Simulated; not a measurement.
# MoSe2: equation of state, part 2 of 2

## Step 6: Single point, PBE, 37.18 Å³/atom (volume scaled by 1.02)

The input, input.yaml:

```yaml
crystal:
  lattice:
    - [3.3430573838, 0.0, 0.0]
    - [-1.671528692, 2.8951726207, 0.0]
    - [0.0, 0.0, 23.045425954]
  atoms:
    - { symbol: Mo, position: [0.3333333333, 0.6666666667, 0.85196345] }
    - { symbol: Mo, position: [0.6666666667, 0.3333333333, 0.14803655] }
    - { symbol: Se, position: [0.6666666667, 0.3333333333, 0.77976206] }
    - { symbol: Se, position: [0.3333333333, 0.6666666667, 0.07576083] }
    - { symbol: Se, position: [0.6666666667, 0.3333333333, 0.92423917] }
    - { symbol: Se, position: [0.3333333333, 0.6666666667, 0.22023794] }
hamiltonian:
  xc: pbe
  pseudopotentials: { kind: paw }
kpoints:
  mp_grid: { grid: [9, 9, 2] }
scf:
  occupations: { method: fermi_dirac, width: 0.05 }
output:
  forces: true
  stress: true
  eigenvalues: true
```

Potentials or basis: built-in PAW.

Started as:

```sh
$ dft run input.yaml --threads 2 --pin off --max-ram 5120MiB --backend cpu --events-out ev --progress --plain --runs-dir out
```

The log of the run:

```text
Warning: RAYON_NUM_THREADS=2 ignored (pool sized by the plan → 2); use --threads N
Engine: dft, x86_64-unknown-linux-gnu
Pseudopotentials: kind: paw
Pseudopotential: Mo, paw, valence charge 14, recommended cutoff 420 eV (normal), Mo.paw
Pseudopotential: Se, paw, valence charge 16, recommended cutoff 420 eV (normal), Se.paw
Functional definition: PBE
  parameter kappa = 0.804
  parameter beta = 0.06672455060314922
  exchange = pbe_x(kappa = kappa, mu = beta*pi^2/3)
  correlation = pbe_c(beta = beta)
Crystal: 6 atoms, lattice volume = 223.050 Å³
Basis set: ecut = 420 eV, 4409 PW (Γ), exchange–correlation on 48×48×320 points (8 copies of the dense FFT grid, shifted against one another)
Bands: 56, of which v1, the nominal top of the filled ones, is band 46 counted from 1 (45 counted from 0)
Symmetry: 12 space group operations
Space group: P-3m1 (ITA 164), of the structure as read, at distance tolerance 6.1e-5 Å
k-points: 24 of 162
Non-local potential: Mo, projectors of the file, l = 0: 3, l = 1: 2, l = 2: 2, l = 3: 1
Non-local potential: Se, projectors of the file, l = 0: 2, l = 1: 2, l = 2: 3, l = 3: 1
PAW form: soft (Blöchl's): semilocal exchange-correlation on the pseudo side does not see the compensation charge
PAW one-centre angular grid: Mo, 590 points (default); XC on 64 Gauss nodes
PAW one-centre angular grid: Se, 590 points (default); XC on 64 Gauss nodes
Initial density: superposition of atomic densities (neutral atoms: chi_scale 0, normalization atom), corrected by the library's trained network
Initial wavefunctions: pseudopotential atomic-orbital guess
Functional: x = pbe(κ = 0.804, μ = 0.2195149727645171), c = pbe(β = 0.06672455060314922)
SCF iter   1: F=—  HF=-31792.437897 eV  |F-HF|=—  |Δ(HF+E_count)|=         —  Δρ=3.84e-3  dr2=1.08e-1  ethr=1.77e-3  ⟨swp⟩=8.8  Hψ=5412  notcnv=0
preconditioner: auto → Resta (q_TF=auto, 2.354 Å⁻¹)  ε∞=4.3  [insulator: Δε(μ)=1.242 eV  Ē_g=8.232 eV  σ=0.050 eV  W_gap=1.00  n_scr=58 (ndim 8)  ℏωp=14.9 eV  f_vac=0.437  D(μ)=0.00/eV (n_scr^D=0)  ε∞_Penn≈4.3  vacuum switching on, ρ_ref=4.9e-3 e/Å³]
SCF iter   2: F=—  HF=-31792.440856 eV  |F-HF|=—  |Δ(HF+E_count)|=   2.96e-3  Δρ=2.47e-3  dr2=3.90e-2  ethr=1.17e-4  ⟨swp⟩=2.0  Hψ=2058  notcnv=0  defer=48
SCF iter   3: F=—  HF=-31792.439255 eV  |F-HF|=—  |Δ(HF+E_count)|=   1.60e-3  Δρ=1.57e-3  dr2=1.85e-3  ethr=4.24e-5  ⟨swp⟩=2.0  Hψ=1669  notcnv=0  defer=24
automatic band count: iteration 3 solves 55 bands in place of 56: the levels show a gap, and the empty bands left out lie too high to hold charge; the band table lists the bands solved (type scf.n_extra_bands for more)
SCF iter   4: F=—  HF=-31792.442056 eV  |F-HF|=—  |Δ(HF+E_count)|=   2.80e-3  Δρ=1.92e-4  dr2=9.64e-5  ethr=2.02e-6  ⟨swp⟩=2.2  Hψ=1782  notcnv=0  defer=24
SCF iter   5: F=—  HF=-31792.441947 eV  |F-HF|=—  |Δ(HF+E_count)|=   1.09e-4  Δρ=5.76e-5  dr2=1.41e-5  ethr=1.05e-7  ⟨swp⟩=2.8  Hψ=2663  notcnv=0  defer=24
SCF iter   6: F=—  HF=-31792.441949 eV  |F-HF|=—  |Δ(HF+E_count)|=   2.23e-6  Δρ=4.38e-5  dr2=9.58e-6  ethr=1.53e-8  ⟨swp⟩=2.0  Hψ=1626  notcnv=0  defer=24
SCF iter   7: F=—  HF=-31792.441949 eV  |F-HF|=—  |Δ(HF+E_count)|=   6.12e-8  Δρ=1.23e-5  dr2=7.35e-7  ethr=1.04e-8  ⟨swp⟩=2.0  Hψ=1632  notcnv=0  defer=24
SCF iter   8: F=-31792.441949 eV  HF=-31792.441949 eV  |F-HF|=4.26e-8  |Δ(HF+E_count)|=   2.80e-8  Δρ=3.49e-6  dr2=4.31e-8  ethr=1.09e-10  ⟨swp⟩=10.9  Hψ=5627  notcnv=0
SCF 1 converged in 8 iterations: F = -31792.441949 eV  dr2 = 4.31e-8
SCF converged after 8 iterations
Free energy (F): -31792.441949 eV
Harris-Foulkes:  -31792.441949 eV  (|F-HF|=4.26e-8)
Internal energy: -31792.441949 eV  (E = F + TS)
E sigma→0 (E₀):  -31792.441949 eV
Entropy (-TS):   -0.000000 eV (-0.000 meV/atom)
Fermi energy:    4.821347 eV
--- Per-component energies (eV) ---
  E_band       = -2355.417862
  E_kinetic    = 1354.651824
  E_local      = -72209.305788  (includes V_loc(G=0)·N_el)
  E_nonlocal   = -2095.796249
  E_hartree    = 35429.533940
  E_xc         = -783.801441
  E_vxc        = -850.751323  (∫ρ·V_xc dr)
  E_paw        = -14048.412028  (= ΣΔE_a)
  E_vpaw       = 586.694594  (= ΣTr[D̂ρ^β])
  E_aug_tail   = -0.002245  (compensation charges beyond the density's cutoff)
  E_ewald      = 20560.690039
  E_smearing   = -0.000000  (= −TS)
  E_closure    = -0.000000  (closes the sum)
  Σ components = -31792.441949   (vs F -31792.441949, Δ=0.00e0)
--- Forces (eV/Å), atoms counted from 1 ---
  atom   1  Mo    -0.00000000     0.00000000     0.00211360
  atom   2  Mo     0.00000000    -0.00000000    -0.00211360
  atom   3  Se     0.00000000    -0.00000000     0.05027896
  atom   4  Se     0.00000000     0.00000000     0.09471409
  atom   5  Se    -0.00000000    -0.00000000    -0.09471409
  atom   6  Se     0.00000000     0.00000000    -0.05027896
  max |Σ_I F_I| component: 2.31e-18 eV/Å
--- Stress (GPa, compression-positive) ---
       -0.834337       0.000000      -0.000000
        0.000000      -0.834337       0.000000
       -0.000000       0.000000      -0.139268
  P = ⅓ Tr σ = -0.6026 GPa (-6.026 kbar)
--- Band table (eV; the first three rows and the last of 24) ---
  k-point 0: bands = ["-56.7589", "-56.7589", "-43.2690", "-43.2690", "-43.2690", "-43.2690", "-43.2631", "-43.2631", "-43.2631", "-43.2631", "-43.2303", "-43.2303", "-43.2303", "-43.2303", "-43.2219", "-43.2219", "-43.2219", "-43.2219", "-43.2149", "-43.2148", "-43.2053", "-43.2053", "-30.8839", "-30.8839", "-30.7419", "-30.7419", "-30.7419", "-30.7419", "-10.0329", "-9.9608", "-9.0542", "-8.9467", "-1.4053", "-1.0433", "1.9249", "1.9467", "1.9467", "1.9505", "1.9505", "2.7751", "2.9051", "2.9051", "2.9163", "2.9163", "3.7795", "4.2193", "6.8512", "6.8512", "6.8699", "6.8699", "7.0778", "7.0778", "7.1248", "7.1248", "8.7757"]
  k-point 1: bands = ["-56.7589", "-56.7589", "-43.2690", "-43.2690", "-43.2690", "-43.2690", "-43.2631", "-43.2631", "-43.2631", "-43.2631", "-43.2303", "-43.2303", "-43.2303", "-43.2303", "-43.2219", "-43.2219", "-43.2219", "-43.2219", "-43.2149", "-43.2148", "-43.2053", "-43.2053", "-30.8839", "-30.8839", "-30.7419", "-30.7419", "-30.7419", "-30.7419", "-10.0329", "-9.9608", "-9.0542", "-8.9467", "-1.4053", "-1.0433", "1.9249", "1.9467", "1.9467", "1.9505", "1.9505", "2.7751", "2.9051", "2.9051", "2.9163", "2.9163", "3.7795", "4.2193", "6.8512", "6.8512", "6.8699", "6.8699", "7.0778", "7.0778", "7.1248", "7.1248", "8.8356"]
  k-point 2: bands = ["-56.7567", "-56.7567", "-43.2690", "-43.2690", "-43.2686", "-43.2686", "-43.2631", "-43.2631", "-43.2627", "-43.2627", "-43.2305", "-43.2304", "-43.2304", "-43.2303", "-43.2220", "-43.2220", "-43.2219", "-43.2219", "-43.2147", "-43.2146", "-43.2051", "-43.2051", "-30.8782", "-30.8782", "-30.7685", "-30.7685", "-30.7480", "-30.7480", "-9.8754", "-9.8044", "-8.9662", "-8.8637", "-1.2115", "-0.8513", "1.5356", "1.5457", "1.5972", "2.0736", "2.1035", "2.1102", "2.6504", "2.6643", "3.0034", "3.2918", "3.7431", "4.0572", "6.4551", "6.4907", "6.4935", "6.6398", "6.8326", "6.8954", "7.0848", "7.1181", "9.0970"]
  k-point 23: bands = ["-56.7376", "-56.7376", "-43.2671", "-43.2671", "-43.2668", "-43.2668", "-43.2611", "-43.2611", "-43.2609", "-43.2609", "-43.2315", "-43.2314", "-43.2309", "-43.2309", "-43.2230", "-43.2230", "-43.2224", "-43.2224", "-43.2129", "-43.2129", "-43.2033", "-43.2033", "-30.9111", "-30.9111", "-30.8820", "-30.8820", "-30.8287", "-30.8287", "-8.1064", "-8.1064", "-7.9736", "-7.9736", "-0.8319", "-0.7782", "-0.3261", "-0.3261", "0.1813", "0.2621", "0.6972", "0.6972", "1.2372", "1.2372", "2.0487", "2.0487", "4.0622", "4.1170", "5.4792", "5.4792", "6.5262", "6.8594", "7.0689", "7.0689", "8.3026", "8.3026", "10.2652"]
```

Run time: 5.9 s. Hardware: 2 threads of AMD EPYC 7B13 (Zen 3), shared host; peak memory 0.66 GiB.

Results:

- Free energy: -31792.4419 eV
- Largest force: 0.095 eV/Å
- Band gap on the k mesh: 1.26 eV, indirect (least direct gap 1.36 eV)

Caveat: odd divisions of the mesh miss points on the zone boundary, where band edges often lie, so the gap on the mesh can be too wide.

## Step 7: Single point, PBE, 37.90 Å³/atom (volume scaled by 1.04)

input.yaml: that of step 6 with these lines changed.

```diff
@@ -2,5 +2,5 @@
   lattice:
-    - [3.3430573838, 0.0, 0.0]
-    - [-1.671528692, 2.8951726207, 0.0]
-    - [0.0, 0.0, 23.045425954]
+    - [3.364766157, 0.0, 0.0]
+    - [-1.6823830785, 2.9139729697, 0.0]
+    - [0.0, 0.0, 23.1950757702]
   atoms:
```

Started as:

```sh
$ dft run input.yaml --threads 2 --pin off --max-ram 5120MiB --backend cpu --events-out ev --progress --plain --runs-dir out
```

It took 5.5 s on 2 threads of AMD EPYC 7B13 (Zen 3), shared host; peak memory 0.67 GiB.

Results (log left out):

```yaml
Free_energy: -31792.4089 eV
Largest_force: 0.367 eV/Å
Band_gap_on_the_k_mesh: 1.24 eV, indirect (least direct gap 1.32 eV)
```

Caveat: odd divisions of the mesh miss points on the zone boundary, where band edges often lie, so the gap on the mesh can be too wide.

## Step 8: Single point, PBE, 38.63 Å³/atom (volume scaled by 1.06)

input.yaml: that of step 7 with these lines changed.

```diff
@@ -2,5 +2,5 @@
   lattice:
-    - [3.364766157, 0.0, 0.0]
-    - [-1.6823830785, 2.9139729697, 0.0]
-    - [0.0, 0.0, 23.1950757702]
+    - [3.3861983664, 0.0, 0.0]
+    - [-1.6930991832, 2.9325338076, 0.0]
+    - [0.0, 0.0, 23.3428190897]
   atoms:
```

Started as:

```sh
$ dft run input.yaml --threads 2 --pin off --max-ram 5120MiB --backend cpu --events-out ev --progress --plain --runs-dir out
```

Wall time 5.8 s (2 threads of AMD EPYC 7B13 (Zen 3), shared host); peak memory 0.68 GiB.

It converged, with:

```yaml
Free_energy: -31792.3450 eV
Largest_force: 0.619 eV/Å
Band_gap_on_the_k_mesh: 1.21 eV, indirect (least direct gap 1.29 eV)
```

Caveat: odd divisions of the mesh miss points on the zone boundary, where band edges often lie, so the gap on the mesh can be too wide.

## Step 9: Equation of state, PBE

Potentials or basis: built-in PAW.

No new run: the results of the series are fitted here.

What came out:

| Item | Value |
| --- | --- |
| Equilibrium volume | 36.84 Å³/atom |
| Bulk modulus at fixed shape and positions | 67 GPa |
| Pressure derivative of the bulk modulus | 4.5 |

Energy against volume, from the lowest point:
```tsv
volume (Å³/atom)	energy (meV/atom)
34.259	42.35
34.988	20.63
35.717	6.86
36.446	0.23
37.175	0.00
37.904	5.51
38.633	16.16
```

Caveat: the cell was scaled at fixed shape and fractional positions, which overstates the stiffness of a crystal with free parameters, most of all of layers and chains.
